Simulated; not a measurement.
## FeS: do energies and stresses tell the same story?

Computed with an electronic-structure code, DFT PBE+D3(BJ), scalar-relativistic, plane waves, PAW.

Plane waves to 420 eV, a k mesh through Γ of 12×12×10 on the computed 4-atom cell and Gaussian smearing (0.10 eV); no spin polarisation.

Relaxed cell: P4/nmm, a = 3.566 Å, b = 3.566 Å, c = 4.868 Å, α = 90.00°, β = 90.00°, γ = 90.00°, 4 atoms in the primitive cell. This form isn't the usual stable structure of the compound, though it has been observed.

Energies at zero smearing and pressures from the stress tensor, at volumes with shape and atoms relaxed:
```csv
V (Å³/atom),E − E(first) (meV/atom),P (GPa)
13.616,0.00,8.00
14.080,-18.99,5.26
14.544,-30.84,3.10
15.009,-37.04,1.37
15.473,-38.90,0.00
15.937,-37.55,-0.95
16.401,-33.91,-1.60
17.020,-26.81,-2.10
```

Task: Check P = −dE/dV between neighbouring volumes, and get the bulk modulus from the pressures alone.

Result: With 1 eV/Å³ = 160.2 GPa:
| middle V (Å³/atom) | −ΔE/ΔV (GPa) | mean P (GPa) |
| --- | --- | --- |
| 13.848 | 6.555 | 6.634 |
| 14.312 | 4.089 | 4.184 |
| 14.777 | 2.140 | 2.238 |
| 15.241 | 0.643 | 0.685 |
| 15.705 | -0.467 | -0.477 |
| 16.169 | -1.256 | -1.275 |
| 16.711 | -1.838 | -1.846 |

The two differ by 0.10 GPa at most. The mean of two end pressures misses the average over a step by about ΔV² P″/12, up to 0.05 GPa here; with that taken off 0.06 GPa remains, from the smearing term (the stress is the derivative of the free energy), the finite cutoff, the mesh or the relaxation's tolerance. Around V = 15.473 Å³/atom, the two neighbours give B = −V ΔP/ΔV = 15.473 × 2.32 / 0.928 = 38.7 GPa, against B0 = 35.8 GPa from the Birch–Murnaghan fit of the energies, which describes these points poorly (B0' = 9.2).

A ferromagnetic start lost its moments in a first run, so spin was left out; other magnetic orders weren't tried.

Cost: 9 runs of about 6.5 core-minutes in all, on Intel Xeon 6975P-C (Granite Rapids) (shared hosts).